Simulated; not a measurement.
# Deforming ScCu

```yaml
crystal:
  lattice:
    - [3.25600, 0.00000, 0.00000]
    - [0.00000, 3.25600, 0.00000]
    - [0.00000, 0.00000, 3.25600]
  atoms:
    - { symbol: Sc, position: [0.50000, 0.50000, 0.50000] }
    - { symbol: Cu, position: [0.00000, 0.00000, 0.00000] }
```

Atom numbers follow the list: Sc1, Cu2.

The cell is COD entry 1523972, as deposited and not checked against the literature; nothing was relaxed.

The calculation used an electronic-structure code, DFT, PBE, all-electron LAPW, scalar-relativistic.

Sampling and basis: a Γ-centred 11×11×11 k mesh, Fermi–Dirac smearing of 0.05 eV, basis error target 0.5 meV/atom, no spin polarisation.

The unchanged cell is at 0.19 GPa.

In a metal, stresses and small energies carry noise from the k mesh.

x, y and z are the Cartesian axes of the cell as listed; fractional coordinates follow a strain, and an engineering shear is twice the off-diagonal strain component.

With xy engineering shear strain of -2 %: energy change +1 meV/atom; stress change (xx, yy, zz, yz, xz, xy) 0.01, 0.01, 0.06, 0.00, 0.00, 0.95 GPa, compression positive.

Question: With this change (z strained by +1 % at fixed volume), what becomes of the energy and stress?

Answer: Energy change under 1 meV/atom; stress change (xx, yy, zz, yz, xz, xy) 0.21, 0.21, -0.42, 0.00, 0.00, 0.00 GPa, compression positive.

Question: With this change (atom 1 (Sc) moved by (0.0000, 0.0000, 0.0300) Å), what becomes of the energy and stress and forces?

Answer: Energy change under 1 meV/atom; stress change (xx, yy, zz, yz, xz, xy) 0.03, 0.03, 0.02, 0.00, 0.00, 0.00 GPa, compression positive; change of the force on Sc1 (0.000, 0.000, -0.100) eV/Å.

Question: What force constant does this one finite step give for Sc1 along its displacement (all its periodic images move with it)?

Answer: k = −ΔF·u/|u|² = 3.32 eV/Å², so the force pulls the atom back.

Time and hardware: 4 timed runs behind this (inputs of 2 atoms) took 19 to 49 s of wall time each, on one thread of AMD EPYC 7R43 (Zen 3), where recorded. Launch command of the longest: `dft run input.yaml --threads 1 --pin off --max-ram 2048MiB --backend cpu --events-out ev --progress --plain --runs-dir out`. Some hosts were shared, so the times are rough. The program was a development build.
